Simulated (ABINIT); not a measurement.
The system is TaC.

```
CELL_PARAMETERS angstrom
0.00000 2.22300 2.22300
2.22300 0.00000 2.22300
2.22300 2.22300 0.00000
ATOMIC_POSITIONS crystal
Ta 0.00000 0.00000 0.00000
C 0.50000 0.50000 0.50000
```

Base run:

| Quantity | Value |
| --- | --- |
| Program | ABINIT 10.8.3 (patched build) |
| Functional | r2SCAN |
| Potentials or basis | unnamed-code NC r2SCAN |
| Cutoff | 1469 eV |
| k mesh | 10 × 10 × 10 |
| Occupations | fermi-dirac, width 0.05 eV |
| Spin | no spin polarisation |

Its results: band gap on the k mesh none (metal or under the smearing width); pressure 4.4 GPa.

After a change of settings the same cell gave: band gap on the k mesh none (metal or under the smearing width); pressure 2.8 GPa. Which change was it?
A. potentials or basis from unnamed-code NC r2SCAN to PseudoDojo NC SR PBE v0.4.1 standard; cutoff from 1469 eV to 1333 eV
B. potentials or basis from unnamed-code NC r2SCAN to JTH PAW PBE v2.0; cutoff from 1469 eV to 626 eV
C. potentials or basis from unnamed-code NC r2SCAN to SG15 NC PBE v1.2; cutoff from 1469 eV to 1306 eV; valence electrons from 17 to 31

A.

Caveats: spin-orbit coupling is left out, which moves the levels of the heavy elements; a meta-GGA on potentials with a model core is unreliable (some runs); the potentials were made for another functional, which shifts forces and pressure (some runs).

Time and hardware: 5 timed runs behind this (r2SCAN band structure; inputs of 2 atoms) took 47 s to 6.1 min of wall time each (median 2.5 min), on 4 MPI ranks of Arm Neoverse V1. Launch command: `mpirun --bind-to none -np 4 abinit run.abi > log 2>&1`. The hosts were shared with other jobs, which can slow a run.
